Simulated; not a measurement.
## Si₃N₄: field gradients at two levels of theory

Cell: a structure deposited in the COD, its atoms then relaxed with PBE in this cell.

Space group P31c (No. 159); a = 7.7809, c = 5.6407 Å, γ = 120.00°.

| site | Wyckoff | site symmetry | x | y | z |
| --- | --- | --- | --- | --- | --- |
| Si1 | 6c | 1 | 0.0824 | 0.5120 | 0.6903 |
| Si7 | 6c | 1 | 0.2535 | 0.1675 | 0.4829 |
| N13 | 2a | 3.. | 0.0000 | 0.0000 | 0.4838 |
| N15 | 2b | 3.. | 0.3333 | 0.6667 | 0.6329 |
| N17 | 6c | 1 | 0.6557 | 0.6101 | 0.4631 |
| N23 | 6c | 1 | 0.3155 | 0.3187 | 0.7295 |

One atom of each set is listed.

First run. All values are calculated (DFT, PBE, plane waves and PAW, scalar-relativistic, 420 eV cutoff, Γ-centred 4×4×5 k-points, Fermi–Dirac smearing 0.02 eV), not measured.

```json
{"site": "Si1", "V_zz (10²¹ V/m²)": "-1.54", "η": "0.98"}
{"site": "Si7", "V_zz (10²¹ V/m²)": "0.87", "η": "0.72"}
{"site": "N13", "V_zz (10²¹ V/m²)": "-5.57", "η": "0.00"}
{"site": "N15", "V_zz (10²¹ V/m²)": "-3.86", "η": "0.00"}
{"site": "N17", "V_zz (10²¹ V/m²)": "-4.63", "η": "0.12"}
{"site": "N23", "V_zz (10²¹ V/m²)": "-4.47", "η": "0.11"}
```

Second run. The same atoms and settings, except that the functional is r2SCAN and the cutoff is 500 eV.

Q: Given the first result, estimate the second.

A: 

```tsv
site	V_zz	η	change of V_zz
Si1	-1.57	0.99	-0.03
Si7	0.88	0.75	+0.01
N13	-5.68	0.00	-0.11
N15	-3.80	0.00	+0.06
N17	-4.60	0.12	+0.03
N23	-4.51	0.11	-0.04
```

The largest change of V_zz is on N13, from -5.57 to -5.68. In per cent, |V_zz| changes by +1 to +2 on Si, -2 to +2 on N (all sites that start above 0.5).

Cost: of two timed runs behind this (inputs of 28 atoms), the shorter took 68 s of wall time and the longer 1.7 min, on one thread of Intel Xeon Platinum 8375C (Ice Lake). Launch command: `dft run input.yaml --threads 1 --pin off --max-ram 2560MiB --backend cpu --events-out ev --progress --plain --runs-dir out`. The hosts were shared with other jobs. The program was a development build.
